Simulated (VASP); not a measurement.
Write the native input for VASP 6.6.1 that does the following.

- Task: chemical shielding
- Functional: PBE
- Potentials or basis: VASP PAW PBE potentials, release 64 (Cu, Cl)
- Cutoff: 520 eV
- k mesh: 6 × 6 × 3
- Occupations: gaussian, width 0.02 eV
- Spin: no spin polarisation
- Further INCAR settings: ALGO = Normal; EDIFF = 1e-08

The structure of CuCl lies in POSCAR:

```
CuCl
1.0
    3.9100000000      0.0000000000      0.0000000000
   -1.9550000000      3.3861593288      0.0000000000
    0.0000000000      0.0000000000      6.4200000000
Cu Cl
2 2
Direct
    0.6666666667      0.3333333333      0.5000000000
    0.3333333333      0.6666666667      0.0000000000
    0.6666666667      0.3333333333      0.8850000000
    0.3333333333      0.6666666667      0.3850000000
```

One way to write it, as run:

INCAR

```
SYSTEM = CuCl
ALGO     = Normal         ! electronic algorithm
DQ       = 0.001        
EDIFF    = 1E-8           ! SCF threshold, eV
ENCUT    = 520            ! plane-wave cutoff, eV
GGA      = PE             ! functional
ICHIBARE = 1            
ISIF     = 2              ! what is computed and relaxed
ISMEAR   = 0              ! smearing method
LASPH    = .True.         ! aspherical terms in the spheres
LCHARG   = .False.        ! write CHGCAR
LCHIMAG  = .True.       
LNMR_SYM_RED= .True.       
LREAL    = .False.        ! projectors in reciprocal space
LWAVE    = .False.        ! write WAVECAR
NELM     = 60             ! most SCF steps
PREC     = Accurate       ! precision mode
SIGMA    = 0.02           ! smearing width, eV
```

KPOINTS

```
k-points
0
Gamma
  6 6 3
  0 0 0
```

Potentials or basis: VASP PAW PBE potentials, release 64 (Cu, Cl).

The run is started by

```console
$ cat potpaw_PBE.64/Cu/POTCAR potpaw_PBE.64/Cl/POTCAR > POTCAR
$ mpirun -np 1 vasp_std > vasp.out
```

Wall time 11 min on 1 thread of Intel(R) Xeon(R) 6975P-C (Granite Rapids), on a shared host, peak memory 0.39 GiB.
